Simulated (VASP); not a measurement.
The system is LaSbTe.

```
La Te Sb
1.0
     4.40987    0.00000    0.00000
     0.00000    4.40987    0.00000
     0.00000    0.00000    9.73998
La Te Sb
2 2 2
Cartesian
  2.2049 0.0000 2.7046
  0.0000 2.2049 7.0354
  2.2049 0.0000 6.1115
  0.0000 2.2049 3.6285
  2.2049 2.2049 0.0000
  0.0000 0.0000 0.0000
```

The cell is a database's computed one.

| Item | Value |
| --- | --- |
| Program | VASP 6.6.1 |
| Task | single point |
| Functional | PBE |
| Potentials or basis | VASP PAW PBE potentials, release 64 (La, Te, Sb) |
| Cutoff | 520 eV |
| k mesh | 6 × 6 × 3 |
| Occupations | fermi-dirac, width 0.05 eV |
| Spin | no spin polarisation |

On this cell: pressure -0.1 GPa; largest force 0.033 eV/Å; band gap on the k mesh none (metal or under the smearing width).

The same run follows on a disturbed copy (atoms moved at random, drawn with an rms of 0.05 Å):

```
La Te Sb
1.0
     4.40987    0.00000    0.00000
     0.00000    4.40987    0.00000
     0.00000    0.00000    9.73998
La Te Sb
2 2 2
Cartesian
  2.2141 -0.0404 2.7097
  -0.0097 2.1519 7.0230
  2.2206 0.0536 6.1155
  0.0067 2.1789 3.5702
  2.2397 2.2246 -0.0545
  0.0409 -0.0217 -0.0014
```

What does the disturbed cell give?

The energy (extrapolated to zero smearing) moves by +6.7 meV/atom; pressure 0.1 GPa; largest force 0.485 eV/Å; band gap on the k mesh none (metal or under the smearing width).

Forces in eV/Å, atoms in the order of the input:
```
La   0.021  0.115 -0.201
La   0.148  0.437 -0.004
Te  -0.100 -0.462 -0.109
Te   0.016 -0.018  0.180
Sb  -0.049 -0.057  0.155
Sb  -0.035 -0.014 -0.022
```

Stress tensor (GPa, compression positive):
```
 0.48  0.04  0.03
 0.04  0.41  0.19
 0.03  0.19 -0.59
```

Run times: of two timed runs behind this (PBE single point; inputs of 6 atoms), the shorter took 3.9 min of wall time and the longer 12 min, on one MPI rank of Intel Xeon Platinum 8259CL (Skylake/Cascade Lake). Launch command: `mpirun -np 1 vasp_std > vasp.out`. The hosts were shared with other jobs.
